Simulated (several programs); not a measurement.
# BaCuTeF (P4/nmm) from semi-empirical methods to plane-wave DFT

An 8-atom cell of BaCuTeF (P4/nmm) from a materials database, relaxed with r2SCAN in the unnamed code, was computed with several methods. Space group P4/nmm (No. 129), tetragonal; conventional cell a = 4.419 Å, c = 9.429 Å, 23.01 Å³ an atom. Around Ba lie 4 F at 2.66 Å and 4 Te at 3.57 Å; around Cu lie 4 Te at 2.67 Å; around Te lie 4 Cu at 2.67 Å and 4 Ba at 3.57 Å; around F lie 4 Ba at 2.66 Å. No spin polarisation and no zero-point or thermal motion.

```cif
data_structure
_symmetry_space_group_name_H-M 'P 1'
_symmetry_Int_Tables_number 1
_cell_length_a 4.4189
_cell_length_b 4.4189
_cell_length_c 9.4288
_cell_angle_alpha 90.000
_cell_angle_beta 90.000
_cell_angle_gamma 90.000
_cell_volume 184.11
loop_
_atom_site_label
_atom_site_type_symbol
_atom_site_fract_x
_atom_site_fract_y
_atom_site_fract_z
_atom_site_occupancy
Ba1 Ba 0.00000 0.50000 0.65671 1
Ba2 Ba 0.50000 0.00000 0.34329 1
Cu1 Cu 0.00000 0.00000 0.00000 1
Cu2 Cu 0.50000 0.50000 0.00000 1
Te1 Te 0.50000 0.00000 0.84024 1
Te2 Te 0.00000 0.50000 0.15976 1
F1 F 0.50000 0.50000 0.50000 1
F2 F 0.00000 0.00000 0.50000 1
```

Gaps and times are for a single point on this cell; volume and bulk modulus come from each method's own relaxation or energy curve at fixed shape, which is too stiff where a cell has free coordinates or axes. Times are rough, from shared hosts (Arm Neoverse V1), and each method has its own mesh and cell size. A dagger marks a closed or tiny gap in a crystal that DFT finds insulating: a failure of the method or a wrong SCF state. A double dagger marks a value from a curve with shape and coordinates held. PM6 (MOPAC), PM7 (MOPAC), GFN2-xTB (tblite) treat a cluster of cells at its zone centre, which samples few k points: where these miss a band edge, the gap comes out too large for that reason alone. Gaps from k meshes are read at a limited set of points (mesh, symmetry points, PBE's band edges), so each method's own least gap may be somewhat smaller. xTB and the PM methods were fitted mostly to molecules, and can miss a solid's gap by electronvolts. Minimal bases can be far off for gaps. Times of the plane-wave rungs are withheld (a dash), since they come from other jobs, hosts and meshes; the meshes of hybrids and Hartree-Fock don't converge their gaps to the digits shown. GLLB-SC's gap includes the derivative discontinuity. d marks a direct gap, i an indirect one (no mark: not told apart), a dash a value that wasn't computed or didn't pass its checks.

```csv
method,kind,gap (eV),own volume (Å³/atom),bulk modulus (GPa),atoms computed,processor time
PM7 (MOPAC),semi-empirical,7.20,–,–,cluster,–
PM6 (MOPAC),semi-empirical,3.79,–,–,cluster,–
GFN2-xTB (tblite),tight binding,0.05†,–,–,cluster,–
"light PBE (260 eV, its own mesh)",light plane-wave,1.06 d,–,–,8,4.5 s
PBE/SZV (CP2K),small basis,0.59 d,–,–,8,–
PBE,semilocal,0.95 d,23.44,53‡,8,–
PBE/DZVP (CP2K),small basis,1.17 d,24.20‡,53‡,8,–
r2SCAN,semilocal,1.23 d,23.01,59‡,8,–
GLLB-SC (GPAW),model potential,1.81,–,–,8,–
PBE+SOC,semilocal,0.79 d,–,–,8,–
HSE06,hybrid,1.95 d,–,–,8,–
PBE0,hybrid,2.63 d,–,–,8,–
```

Against HSE06 (1.95 eV) and with closed or daggered gaps left aside, the nearest gap at the points sampled is that of GLLB-SC (GPAW) (-0.14 eV) and the farthest that of PM7 (MOPAC) (+5.25 eV). HSE06 is only a yardstick of convenience, and nearness to it can be luck.

Volumes against r2SCAN's: PBE +1.9 %.

Runs without a result: GFN1-xTB (tblite) (single point).

Only the rows marked +SOC include spin-orbit coupling.
